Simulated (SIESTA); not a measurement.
CaSi2 under changes of volume

One of the cells (22.000 Å³/atom); the others are scaled copies at fixed shape and fractional positions:

```
Ca Si
1.0
     1.90625    1.10057    5.24309
    -1.90625    1.10057    5.24309
     0.00000   -2.20115    5.24309
Ca Si
1 2
Direct
  0.00000 0.00000 0.00000
  0.19684 0.19684 0.19684
  0.80316 0.80316 0.80316
```

The cell is a database's computed one.

* Program: SIESTA 5.4.2
* Functional: vdW-DF-cx
* Potentials or basis: PseudoDojo 0.4 standard (PBE files)
* Basis: DZP (energy shift 0.002 Ry; d shell added on Ca)
* Grid cutoff: 800 Ry
* Energy shift: 0.002 Ry
* k mesh: 8 × 8 × 8
* Occupations: fermi-dirac, width 0.05 eV
* Spin: no spin polarisation

| volume (Å³/atom) | energy over the lowest point (meV/atom) | pressure (GPa) | largest force (eV/Å) |
| --- | --- | --- | --- |
| 21.102 | ? | ? | ? |
| 21.551 | 7.78 | 2.9 | 0.479 |
| 22.000 | 1.89 | 1.4 | 0.400 |
| 22.449 | 0.00 | 0.0 | 0.329 |
| 22.898 | 1.82 | -1.3 | 0.269 |

**Question.** What does the run at 21.102 Å³/atom give?

**Answer.** Energy over the lowest point 18.26 meV/atom; pressure 4.6 GPa; largest force 0.563 eV/Å.

Worked out: A Birch-Murnaghan fit of order 2 (a polynomial in V^(-2/3)) to the other rows has its minimum at 22.45 Å³/atom with B0 = V·E''(V) = 65 GPa at fixed shape and positions, which overstates the stiffness. It gives 18.17 meV/atom at 21.102 Å³/atom, against the run's 18.26, and -dE/dV = 4.6 GPa, against 4.6.

Energies are extrapolated to zero smearing.

Caveats: semicore shells carry a single zeta, which can move pressures by several GPa and volumes by a few percent; the potentials were made for another functional, which shifts forces and pressure; the basis of atomic orbitals isn't converged, which shifts pressures, moduli and gaps.

Run times: 5 timed runs behind this (vdW-DF-cx single point; inputs of 3 atoms) took 5 to 6 min of wall time each (median 5.2 min), on one thread of Arm Neoverse V1. Launch command of the longest: `siesta < CaSi2.fdf > CaSi2.out 2>&1`. The hosts were shared with other jobs.
